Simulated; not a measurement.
## AlAs: pressure against volume

AlAs, P6_3mc, a = 4.042 Å, c = 6.641 Å. This isn't the usual stable structure of the compound. The program: PBE, PAW, 420 eV, Γ-centred 9×9×4 mesh on 4 atoms, Gaussian smearing 0.02 eV; no spin polarisation. Shape and atoms are relaxed at each volume; pressure is positive in compression.

| V (Å³/atom) | P (GPa) |
| --- | --- |
| 20.669 | ? |
| 21.373 | 7.77 |
| 22.078 | 4.77 |
| 22.782 | 2.20 |
| 23.487 | 0.02 |
| 24.192 | -1.85 |
| 24.896 | -3.43 |
| 25.836 | -5.18 |

Problem. Take V0 = 23.487 Å³/atom, count pressures from its P0 = 0.02 GPa, fit the third-order Birch–Murnaghan form to the other rows, and predict the missing pressure.

Solution. With the Eulerian strain f = ½[(V0/V)^(2/3) − 1] and y = (P − P0)/[3f(1 + 2f)^(5/2)], the form is the line y = B0 + 1.5 B0 (B0′ − 4) f. Rows (f, y): 0.03245, 68.0; 0.02105, 67.8; 0.01026, 67.3; -0.00976, 67.1; -0.01905, 66.5; -0.03079, 66.0. Means f = 0.0006933, y = 67.117; Σ(Δf)² = 0.003005, ΣΔfΔy = 0.09122; the slope is their ratio. y = 67.10 + 30.36 f GPa, so B0 = 67.1 GPa and B0′ = 4 + 2 × (30.36)/(3 × 67.10) = 4.30. At V = 20.669, f = 0.04447, y = 68.45 and P = 11.32 GPa. The run gave 11.29 GPa, so the fit is 0.03 GPa too high, a small miss on the scale of the series.

Wall-clock times with 4 atoms in the input, where recorded: PBE fixed-volume relaxation (7 runs), 10 to 18 s each; PBE cell relaxation, 24 s. They ran on one thread of Arm Neoverse V2. This isn't a like-for-like benchmark. The hosts were shared, so the times are rough. The program was a development build.
